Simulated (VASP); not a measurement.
Write the native input for VASP 6.6.1 that does the following.

| Item | Value |
| --- | --- |
| Task | relaxation of cell and atoms |
| Functional | PBEsol |
| Potentials or basis | VASP PAW PBE potentials, release 64 (Nb_sv, B) |
| Cutoff | 520 eV |
| k mesh | 9 × 9 × 8 |
| Occupations | gaussian, width 0.1 eV |
| Spin | no spin polarisation |
| Further INCAR settings | ALGO = Normal; EDIFF = 1e-07; IBRION = 2; EDIFFG = -0.002; NSW = 80; ISIF = 3 |

The structure of NbB2 lies in POSCAR:

```
NbB2
1.0
    3.0860000000      0.0000000000      0.0000000000
   -1.5430000000      2.6725544000      0.0000000000
    0.0000000000      0.0000000000      3.3060000000
Nb B
1 2
Direct
    0.0000000000      0.0000000000      0.0000000000
    0.3333333300      0.6666666700      0.5000000000
    0.6666666700      0.3333333300      0.5000000000
```

One way to write it, as run:

INCAR

```
SYSTEM = NbB2
PREC = Accurate
ENCUT = 520
EDIFF = 1E-7
ISMEAR = 0
SIGMA = 0.1
LREAL = .FALSE.
LASPH = .TRUE.
NELM = 100
ALGO = Normal
ISIF = 3
LWAVE = .FALSE.
LCHARG = .FALSE.
GGA = PS
IBRION = 2
NSW = 80
EDIFFG = -0.002
```

KPOINTS

```
regular mesh
0
G
  9 9 8
  0 0 0
```

Potentials or basis: VASP PAW PBE potentials, release 64 (Nb_sv, B).

The run is started by

```sh
$ cat potpaw_PBE.64/Nb_sv/POTCAR potpaw_PBE.64/B/POTCAR > POTCAR
$ mpirun -np 1 vasp_std > vasp.out
```

Results of the run:

```yaml
Relaxed_volume: 9.09 Å³/atom
Relaxed_cell: a = 3.094 Å, b = 3.094 Å, c = 3.290 Å, α = 90.00°, β = 90.00°, γ = 120.00°
Space_group_after_relaxing_to_0.05_Å: P6/mmm (No. 191)
Energy_gained_by_relaxing: 0.3 meV/atom
Ionic_steps: 5
Pressure_after_relaxing: 0.0 GPa
Band_gap_on_the_k_mesh: none (metal or under the smearing width)
```

Caveat: the PAW data sets were made with another functional, which shifts forces and pressure a little.

Wall time 57 s on 1 thread of Intel(R) Xeon(R) Platinum 8259CL CPU @ 2.50GHz (Skylake/Cascade Lake) (shared host), peak memory 0.16 GiB.
